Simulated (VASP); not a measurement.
Write the native input for VASP 6.6.1 that does the following.

| Quantity | Value |
| --- | --- |
| Task | relaxation of cell and atoms |
| Functional | PW91 |
| Potentials or basis | VASP PAW PBE potentials, release 64 (Sb, Mg) |
| Cutoff | 600 eV |
| k mesh | 5 × 5 × 5 |
| Occupations | fermi-dirac, width 0.05 eV |
| Spin | no spin polarisation |
| Further INCAR settings | ALGO = Fast; EDIFF = 1e-07; IBRION = 2; EDIFFG = -0.01; NSW = 40; ISIF = 3 |

The structure of Mg3Sb lies in POSCAR:

```
Mg3Sb
1.0
    0.0000000000      3.6508170000      3.6508170000
    3.6508170000      0.0000000000      3.6508170000
    3.6508170000      3.6508170000      0.0000000000
Sb Mg
1 3
Direct
    0.5000000000      0.5000000000      0.5000000000
    0.7500000000      0.7500000000      0.7500000000
    0.2500000000      0.2500000000      0.2500000000
    0.0000000000      0.0000000000      0.0000000000
```

The cell comes from a database or a generator and needn't be the stable form of this composition.

These files were run (other wordings do the same):

INCAR

```
SYSTEM = Mg3Sb
PREC = Accurate
ENCUT = 600
EDIFF = 1E-7
ISMEAR = -1
SIGMA = 0.05
LREAL = .FALSE.
LASPH = .TRUE.
NELM = 80
ALGO = Fast
ISIF = 3
LWAVE = .FALSE.
LCHARG = .FALSE.
GGA = 91
IBRION = 2
NSW = 40
EDIFFG = -0.01
```

KPOINTS

```
regular mesh
0
G
  5 5 5
  0 0 0
```

Potentials or basis: VASP PAW PBE potentials, release 64 (Sb, Mg).

Launch:

```bash
$ cat potpaw_PBE.64/Sb/POTCAR potpaw_PBE.64/Mg/POTCAR > POTCAR
$ mpirun -np 1 vasp_std > vasp.out
```

It gave:

```yaml
Relaxed_volume: 24.14 Å³/atom
Relaxed_cell: a = 5.149 Å, b = 5.149 Å, c = 5.149 Å, α = 60.00°, β = 60.00°, γ = 60.00°
Space_group_after_relaxing_to_0.05_Å: Fm-3m (No. 225)
Energy_gained_by_relaxing: 0.2 meV/atom
Ionic_steps: 3
Pressure_after_relaxing: 0.0 GPa
Band_gap_on_the_k_mesh: none (metal or under the smearing width)
```

Caveat: the PAW data sets were made with another functional, which shifts forces and pressure a little.

Run time: 23 s on 1 thread of Intel(R) Xeon(R) 6975P-C (Granite Rapids), on a shared host, peak memory 0.25 GiB.
